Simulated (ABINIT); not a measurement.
A run of ABINIT 10.8.3 (patched build):

The input run.abi:

```
# Pseudopotentials
pp_dirpath "./"
pseudos "Ta.GGA_PBE-JTH.xml, Se.GGA_PBE-JTH.xml"

# Structure
acell 6.3778256706 6.3778256706 18.5797872573
rprim
     1.0000000000     0.0000000000     0.0000000000
     0.0000000000     1.0000000000     0.0000000000
     0.0000000000     0.0000000000     1.0000000000
ntypat 2
znucl 73 34
natom 6
typat 1 1 1 1 2 2
xcart
     0.0381543750     1.7042332500     9.0592736240
     1.7017323750     0.0010226250     0.7599841040
    -0.0333956250     1.6913508750     2.3902378560
     1.6626397500     0.0276851250     7.4595678960
     0.0266355000     1.6303477500     6.2565833680
     1.6686101250    -0.0347152500     3.6451550080 Angstrom
chkprim 0
chksymtnons 0
tolsym 1.0e-6

# Plane-wave basis
ecut 517.016339 eV
pawecutdg 38.0
pawxcdev 0

# k points
kptopt 1
ngkpt 8 8 3
nshiftk 1
shiftk 0.0 0.0 0.0

# Exchange and correlation
ixc -116133

# Bands and occupations
nband 39
occopt 3
tsmear 0.05 eV

# SCF cycle
nstep 100
tolvrs 1.0e-9

# Output
iomode 3
prtwf 0
prtden 0
prteig 0
prtebands 0
enunit 2
```

Potentials or basis: JTH PAW PBE v2.0.

Command:

```sh
$ abinit run.abi > log 2>&1
```

Hardware: 1 thread of Arm Neoverse V1, with other jobs on the host.

Task: Estimate the wall time of this run.

Result: Wall time 11 min on 1 thread of Arm Neoverse V1, on a shared host, peak memory 0.39 GiB. Counts: scf iterations 16, mpi ranks 1, k points 98, bands 39, plane waves 3008.
